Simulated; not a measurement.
# MgS3 (P1): convergence with wavefunction cutoff

Aim: find how far wavefunction cutoff must go before the results for MgS3 settle, at LDA. This setting moves, with any that are tied to it; all else stays.

Everything below comes from runs of the program. Logs are shortened: lines on timing, memory, paths and dates and some standing lists are left out, and cuts for length are marked.

**1. The cell of the first run**

The typed cell holds 4 atoms: a = 4.231 Å, b = 4.830 Å, c = 3.664 Å, α = 90.00°, β = 90.00°, γ = 90.00°.

The cell comes from a database or a generator and needn't be the stable form of this composition.

The cell isn't the ideal one: atoms moved at random, drawn with an rms of 0.05 Å.

**2. With wavefunction cutoff 400 eV**

input.yaml

```yaml
crystal:
  lattice:
    - [4.23063406, 0.0, 0.0]
    - [0.0, 4.83044563, 0.0]
    - [0.0, 0.0, 3.66443496]
  atoms:
    - { symbol: S, position: [0.503014, 0.509959, 0.637868] }
    - { symbol: S, position: [-0.004455, 0.01179, 0.347579] }
    - { symbol: S, position: [0.499388, 0.000579, 0.559513] }
    - { symbol: Mg, position: [-0.006367, 0.495846, 0.110305] }
hamiltonian:
  xc: lda
  pseudopotentials: { kind: paw, level: accurate }
kpoints:
  mp_grid: { grid: [5, 4, 5] }
scf:
  occupations: { method: methfessel_paxton, width: 0.1 }
output:
  forces: true
  stress: true
  eigenvalues: true
basis:
  ecutwfc: "400 eV"
```

Potentials or basis: built-in PAW earlier set.

On the command line:

```bash
> dft run input.yaml --threads 2 --pin off --max-ram 5632MiB --backend cpu --events-out ev --progress --plain --runs-dir out
```

Wall time 4.6 s (2 threads of Arm Neoverse V1, shared host); peak memory 0.31 GiB.

Results:

```
Free energy            : -4511.6950 eV
Pressure               : -2.8 GPa
Largest force          : 0.696 eV/Å
Band gap on the k mesh : none (metal or under the smearing width)
```

**3. With wavefunction cutoff 500 eV**

input.yaml: that of step 2 with these lines changed.

```diff
@@ -22,2 +22,2 @@
 basis:
-  ecutwfc: "400 eV"
+  ecutwfc: "500 eV"
```

Potentials or basis: built-in PAW earlier set.

On the command line:

```bash
> dft run input.yaml --threads 2 --pin off --max-ram 5632MiB --backend cpu --events-out ev --progress --plain --runs-dir out
```

It took 6.2 s on 2 threads of Arm Neoverse V1, shared host; peak memory 0.34 GiB.

What came out:

| Quantity | Value |
| --- | --- |
| Free energy | -4512.1790 eV |
| Pressure | -2.8 GPa |
| Largest force | 0.692 eV/Å |
| Band gap on the k mesh | none (metal or under the smearing width) |

**4. With wavefunction cutoff 600 eV**

input.yaml: that of step 3 with these lines changed.

```diff
@@ -22,2 +22,2 @@
 basis:
-  ecutwfc: "500 eV"
+  ecutwfc: "600 eV"
```

On the command line:

```bash
> dft run input.yaml --threads 2 --pin off --max-ram 5632MiB --backend cpu --events-out ev --progress --plain --runs-dir out
```

It took 8.2 s on 2 threads of Arm Neoverse V1, shared host; peak memory 0.37 GiB.

What came out:

```
Free energy            : -4512.2093 eV
Pressure               : -2.8 GPa
Largest force          : 0.692 eV/Å
Band gap on the k mesh : none (metal or under the smearing width)
```

**5. With wavefunction cutoff 700 eV**

input.yaml: that of step 4 with these lines changed.

```diff
@@ -22,2 +22,2 @@
 basis:
-  ecutwfc: "600 eV"
+  ecutwfc: "700 eV"
```

On the command line:

```bash
> dft run input.yaml --threads 2 --pin off --max-ram 5632MiB --backend cpu --events-out ev --progress --plain --runs-dir out
```

Run time: 10 s. Hardware: 2 threads of Arm Neoverse V1, shared host; peak memory 0.41 GiB.

Results:

```yaml
Free_energy: -4512.2107 eV
Pressure: -2.8 GPa
Largest_force: 0.692 eV/Å
Band_gap_on_the_k_mesh: none (metal or under the smearing width)
```

**6. With wavefunction cutoff 850 eV**

input.yaml: that of step 5 with these lines changed.

```diff
@@ -22,2 +22,2 @@
 basis:
-  ecutwfc: "700 eV"
+  ecutwfc: "850 eV"
```

Potentials or basis: built-in PAW earlier set.

On the command line:

```bash
> dft run input.yaml --threads 2 --pin off --max-ram 5632MiB --backend cpu --events-out ev --progress --plain --runs-dir out
```

Wall time 12 s (2 threads of Arm Neoverse V1, shared host); peak memory 0.47 GiB.

Results (log left out):

```yaml
Free_energy: -4512.2115 eV
Pressure: -2.8 GPa
Largest_force: 0.692 eV/Å
Band_gap_on_the_k_mesh: none (metal or under the smearing width)
```

**7. With wavefunction cutoff 1000 eV**

input.yaml: that of step 6 with these lines changed.

```diff
@@ -22,2 +22,2 @@
 basis:
-  ecutwfc: "850 eV"
+  ecutwfc: "1000 eV"
```

On the command line:

```bash
> dft run input.yaml --threads 2 --pin off --max-ram 5632MiB --backend cpu --events-out ev --progress --plain --runs-dir out
```

Run time: 14 s. Hardware: 2 threads of Arm Neoverse V1, shared host; peak memory 0.53 GiB.

The run converged. Its results:

```
Free energy            : -4512.2117 eV
Pressure               : -2.8 GPa
Largest force          : 0.692 eV/Å
Band gap on the k mesh : none (metal or under the smearing width)
```

**8. With wavefunction cutoff 1200 eV**

input.yaml: that of step 7 with these lines changed.

```diff
@@ -22,2 +22,2 @@
 basis:
-  ecutwfc: "1000 eV"
+  ecutwfc: "1200 eV"
```

On the command line:

```bash
> dft run input.yaml --threads 2 --pin off --max-ram 5632MiB --backend cpu --events-out ev --progress --plain --runs-dir out
```

It took 19 s on 2 threads of Arm Neoverse V1, shared host; peak memory 0.62 GiB.

The run converged. Its results:

| Property | Result |
| --- | --- |
| Free energy | -4512.2118 eV |
| Pressure | -2.8 GPa |
| Largest force | 0.692 eV/Å |
| Band gap on the k mesh | none (metal or under the smearing width) |

**9. With wavefunction cutoff 1400 eV**

input.yaml: that of step 8 with these lines changed.

```diff
@@ -22,2 +22,2 @@
 basis:
-  ecutwfc: "1200 eV"
+  ecutwfc: "1400 eV"
```

Potentials or basis: built-in PAW earlier set.

On the command line:

```bash
> dft run input.yaml --threads 2 --pin off --max-ram 5632MiB --backend cpu --events-out ev --progress --plain --runs-dir out
```

It took 24 s on 2 threads of Arm Neoverse V1, shared host; peak memory 0.71 GiB.

It converged, with:

```yaml
Free_energy: -4512.2120 eV
Pressure: -2.8 GPa
Largest_force: 0.692 eV/Å
Band_gap_on_the_k_mesh: none (metal or under the smearing width)
```

**10. With wavefunction cutoff 1700 eV**

input.yaml: that of step 9 with these lines changed.

```diff
@@ -22,2 +22,2 @@
 basis:
-  ecutwfc: "1400 eV"
+  ecutwfc: "1700 eV"
```

Potentials or basis: built-in PAW earlier set.

On the command line:

```bash
> dft run input.yaml --threads 2 --pin off --max-ram 5632MiB --backend cpu --events-out ev --progress --plain --runs-dir out
```

Log:

```text
Warning: RAYON_NUM_THREADS=2 ignored (pool sized by the plan → 2); use --threads N
Engine: dft, aarch64-unknown-linux-gnu
Pseudopotentials: kind: paw, level: accurate
Pseudopotential: S, paw, valence charge 6, recommended cutoff 580 eV (normal), S.paw#accurate
Pseudopotential: Mg, paw, valence charge 10, recommended cutoff 760 eV (high), Mg.paw
Functional definition: SPW92
  exchange = slater_x
  correlation = pw_c
Crystal: 4 atoms, lattice volume = 74.886 Å³
Basis set: ecut = 1700 eV, 11905 PW (Γ)
Bands: 18, of which v1, the nominal top of the filled ones, is band 14 counted from 1 (13 counted from 0)
Symmetry: 1 space group operations
Space group: P1 (ITA 1), of the structure as read, at distance tolerance 4.2e-5 Å
k-points: 51 of 100 (time reversal used)
Non-local potential: S, projectors of the file, l = 0: 3, l = 1: 3, l = 2: 2, l = 3: 1, l = 4: 1
Non-local potential: Mg, projectors of the file, l = 0: 2, l = 1: 3, l = 2: 1, l = 3: 1
PAW form: soft (Blöchl's): semilocal exchange-correlation on the pseudo side does not see the compensation charge
PAW frozen core: S, regenerated for the run's functional, and the local potential with it (the file was generated under x = pbe(κ = 0.804, μ = 0.2195149727645171), c = pbe(β = 0.06672455060314922))
PAW frozen core: Mg, regenerated for the run's functional, and the local potential with it (the file was generated under x = pbe(κ = 0.804, μ = 0.2195149727645171), c = pbe(β = 0.06672455060314922))
PAW one-centre angular grid: S, 194 points (default); XC on 64 Gauss nodes
PAW one-centre angular grid: Mg, 194 points (default); XC on 64 Gauss nodes
Initial density: superposition of atomic densities (chi_scale 0.1, normalization cell, long waves kept (reshape's long-wave potential 0.03 eV rms))
Initial wavefunctions: pseudopotential atomic-orbital guess
Functional: x = slater, c = lda
SCF iter   1: F=—  HF=-4512.867932 eV  |F-HF|=—  |Δ(HF+E_count)|=         —  Δρ=4.52e-2  dr2=1.74e0  ethr=3.10e-3  ⟨swp⟩=6.1  Hψ=5268  notcnv=0
preconditioner: auto → Kerker (q_TF=auto, 2.316 Å⁻¹)  [metal: Δε(μ)=0.011 eV  Ē_g=9.502 eV  σ=0.100 eV  W_gap=0.09  n_scr=18 (ndim 8)  ℏωp=19.2 eV  f_vac=0.000  D(μ)=4.56/eV (n_scr^D=42)]
SCF iter   2: F=—  HF=-4512.437508 eV  |F-HF|=—  |Δ(HF+E_count)|=   4.30e-1  S|Δr|=    0.00e0  Δρ=2.37e-2  dr2=5.81e-1  ethr=3.10e-3  ⟨swp⟩=3.9  Hψ=2303  notcnv=0
SCF iter   3: F=—  HF=-4512.236656 eV  |F-HF|=—  |Δ(HF+E_count)|=   2.01e-1  S|Δr|=    0.00e0  Δρ=5.00e-3  dr2=5.54e-2  ethr=2.07e-3  ⟨swp⟩=3.7  Hψ=1635  notcnv=0
SCF iter   4: F=—  HF=-4512.215201 eV  |F-HF|=—  |Δ(HF+E_count)|=   2.15e-2  S|Δr|=    0.00e0  Δρ=2.09e-3  dr2=7.45e-3  ethr=1.98e-4  ⟨swp⟩=3.0  Hψ=2013  notcnv=0
SCF iter   5: F=—  HF=-4512.212446 eV  |F-HF|=—  |Δ(HF+E_count)|=   2.75e-3  S|Δr|=    0.00e0  Δρ=6.17e-4  dr2=3.75e-4  ethr=2.66e-5  ⟨swp⟩=2.5  Hψ=1365  notcnv=0
SCF iter   6: F=—  HF=-4512.212380 eV  |F-HF|=—  |Δ(HF+E_count)|=   6.64e-5  S|Δr|=    0.00e0  Δρ=2.06e-4  dr2=4.50e-5  ethr=1.34e-6  ⟨swp⟩=2.2  Hψ=1622  notcnv=0
SCF iter   7: F=—  HF=-4512.212341 eV  |F-HF|=—  |Δ(HF+E_count)|=   3.88e-5  S|Δr|=    0.00e0  Δρ=5.46e-5  dr2=2.50e-6  ethr=1.61e-7  ⟨swp⟩=2.1  Hψ=1585  notcnv=0
SCF iter   8: F=—  HF=-4512.212341 eV  |F-HF|=—  |Δ(HF+E_count)|=   2.33e-7  S|Δr|=    0.00e0  Δρ=1.85e-5  dr2=3.67e-7  ethr=8.94e-9  ⟨swp⟩=2.9  Hψ=1671  notcnv=0
SCF iter   9: F=-4512.212341 eV  HF=-4512.212341 eV  |F-HF|=3.21e-9  |Δ(HF+E_count)|=   2.05e-8  S|Δr|=    0.00e0  Δρ=4.95e-6  dr2=2.40e-8  ethr=3.57e-10  ⟨swp⟩=7.4  Hψ=4890  notcnv=0
SCF 1 converged in 9 iterations: F = -4512.212341 eV  dr2 = 2.40e-8
SCF converged after 9 iterations
Stability not checked: this state was not tested for a lower state beside it, because cold or Methfessel-Paxton smearing, or corrected tetrahedra, fill the levels in a way that the test cannot read (fill_not_monotonic; see scf.lower_state_search)
Free energy (F): -4512.212341 eV
Harris-Foulkes:  -4512.212341 eV  (|F-HF|=3.21e-9)
Internal energy: -4512.207417 eV  (E = F + TS)
E sigma→0 (E₀):  -4512.211110 eV
Entropy (-TS):   -0.004924 eV (-1.231 meV/atom)
Fermi energy:    6.858950 eV
--- Per-component energies (eV) ---
  E_band       = -343.338100
  E_kinetic    = 502.272600
  E_local      = -1948.626627  (includes V_loc(G=0)·N_el)
  E_nonlocal   = 78.729278
  E_hartree    = 693.516503
  E_xc         = -388.145914
  E_vxc        = -320.882045  (∫ρ·V_xc dr)
  E_paw        = -1915.375204  (= ΣΔE_a, less E_core_relax)
  E_vpaw       = -41.865942  (= ΣTr[D̂ρ^β], less what the cores' own moments, if any, meet on the grid)
  E_core_relax = -0.002031  (the energy of the cores' relaxation)
  E_aug_tail   = -0.000036  (compensation charges beyond the density's cutoff)
  E_ewald      = -1535.189040
  E_core_change = 0.613055  (= ΣΔE_core)
  E_smearing   = -0.004924  (= −TS)
  E_closure    = 0.000000  (closes the sum)
  Σ components = -4512.212341   (vs F -4512.212341, Δ=0.00e0)
--- Forces (eV/Å), atoms counted from 1 ---
  atom   1  S     -0.09133618    -0.21712321    -0.07787687
  atom   2  S      0.01128794    -0.49962469    -0.40699119
  atom   3  S      0.07403581     0.38393927     0.57135471
  atom   4  Mg     0.00602023     0.33282000    -0.08651810
  max |Σ_I F_I| component: 3.14e-5 eV/Å
--- Stress (GPa, compression-positive) ---
       -6.551102      -0.035356       0.126061
       -0.035356       0.795311      -0.321608
        0.126061      -0.321608      -2.669752
  P = ⅓ Tr σ = -2.8085 GPa (-28.085 kbar)
--- Band table (eV; the first three rows and the last of 51) ---
  k-point 0: bands = ["-68.6317", "-36.0658", "-36.0524", "-36.0461", "-9.3198", "-5.3963", "-2.7091", "-0.4575", "-0.2515", "4.0996", "4.4455", "4.6036", "4.8266", "6.5874", "8.0171", "10.5880", "11.0420", "11.4727"]
  k-point 1: bands = ["-68.6317", "-36.0668", "-36.0523", "-36.0460", "-9.1744", "-5.3660", "-2.6911", "-0.3396", "-0.1004", "2.6325", "4.3647", "4.6813", "4.8834", "6.1112", "8.8719", "9.8091", "10.7973", "11.6930"]
  k-point 2: bands = ["-68.6316", "-36.0686", "-36.0522", "-36.0459", "-8.9081", "-5.3671", "-2.6499", "-0.1309", "0.1768", "1.5458", "3.9548", "4.1661", "4.7987", "5.6078", "8.8189", "10.1065", "10.3645", "12.2285"]
  k-point 50: bands = ["-68.6317", "-36.0668", "-36.0528", "-36.0461", "-7.9967", "-6.5276", "-4.9720", "1.4280", "1.5913", "2.5987", "3.4661", "4.5358", "4.8848", "6.8876", "9.2666", "9.5386", "10.3428", "12.0477"]
```

Run time: 32 s. Hardware: 2 threads of Arm Neoverse V1, shared host; peak memory 0.88 GiB.

What came out:

* Free energy: -4512.2123 eV
* Pressure: -2.8 GPa
* Largest force: 0.692 eV/Å
* Band gap on the k mesh: none (metal or under the smearing width)

**11. Result**

```tsv
wavefunction cutoff	energy less the tightest run, at zero smearing (meV/atom)	largest force (eV/Å)	SCF cycles	CPU time (s)	peak memory (GiB)
400 eV	129.34	0.696	9	8.9	0.31
500 eV	8.34	0.692	9	12	0.34
600 eV	0.77	0.692	9	16	0.37
700 eV	0.42	0.692	9	20	0.41
850 eV	0.22	0.692	9	23	0.47
1000 eV	0.16	0.692	9	29	0.53
1200 eV	0.12	0.692	9	37	0.62
1400 eV	0.09	0.692	9	47	0.71
1700 eV	0.00	0.692	9	64	0.88
```

Against the tightest run, the energy stays within 1 meV/atom from 600 eV on; the largest force stays within 0.005 eV/Å from 400 eV on. The tightest run that finished is the yardstick and may itself not be fully converged.

Caveats: the PAW data sets come from PBE, with cores solved anew for the run's functional, which leaves a small shift of forces and pressure.
